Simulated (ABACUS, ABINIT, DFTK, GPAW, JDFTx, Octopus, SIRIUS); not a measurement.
# One calculation of HgF2, 7 ways

```
CELL_PARAMETERS angstrom
0.00000 2.77000 2.77000
2.77000 0.00000 2.77000
2.77000 2.77000 0.00000
ATOMIC_POSITIONS crystal
Hg 0.00000 0.00000 0.00000
F 0.75000 0.75000 0.75000
F 0.25000 0.25000 0.25000
```

Alike in all runs: task single point; functional PBEsol; k mesh 8 × 8 × 8; occupations fermi-dirac, width 0.05 eV; no spin polarisation; no spin-orbit coupling. Pressure is positive in compression and, in plane waves, holds the error of the finite cutoff.

```tsv
program and potentials	plane-wave cutoff (eV)	notes	band gap (eV)	pressure (GPa)
Octopus, pseudodojo_pbesol (PseudoDojo 0.4, PBEsol)	-	11.33 valence electrons an atom on average	0.80	-
GPAW, PAW data sets generated for this functional	800	10.67 valence electrons an atom on average	0.95	-0.97
SIRIUS, PseudoDojo 0.4.1 PBEsol standard (scalar relativistic)	1152	11.33 valence electrons an atom on average	0.80	-0.40
DFTK, PseudoDojo SR PBEsol 0.4.1 standard (PBEsol)	1143	11.33 valence electrons an atom on average	0.80	-0.40
ABINIT, PseudoDojo NC SR PBEsol v0.4.1 standard	1143	11.33 valence electrons an atom on average	0.80	-0.40
JDFTx, PseudoDojo-SR-PBEsol-0.4.1-standard with smoothed tails	1143	11.33 valence electrons an atom on average	0.80	-0.40
ABACUS, PseudoDojo NC SR 0.4.1 PBEsol standard, plane waves	1143	11.33 valence electrons an atom on average	0.80	-0.40
```

The band gap spans 0.80 (SIRIUS, PseudoDojo 0.4.1 PBEsol standard (scalar relativistic)) to 0.95 eV (GPAW, PAW data sets generated for this functional). The pressure spans -0.97 (GPAW, PAW data sets generated for this functional) to -0.40 GPa (JDFTx, PseudoDojo-SR-PBEsol-0.4.1-standard with smoothed tails). Spin-orbit coupling, left out here, moves the band edges of heavy atoms.

Differences between rows come from potentials, basis sets and numerical settings, since the functional is the same but for its coding. Runs on potential files found faulty are left out.

Wall time of the runs with 3 atoms in the input: PBEsol single point in GPAW, 49 s on one thread. They ran on various AMD EPYC, Arm Neoverse and Intel Xeon processors. The hosts were shared, so the times are rough.
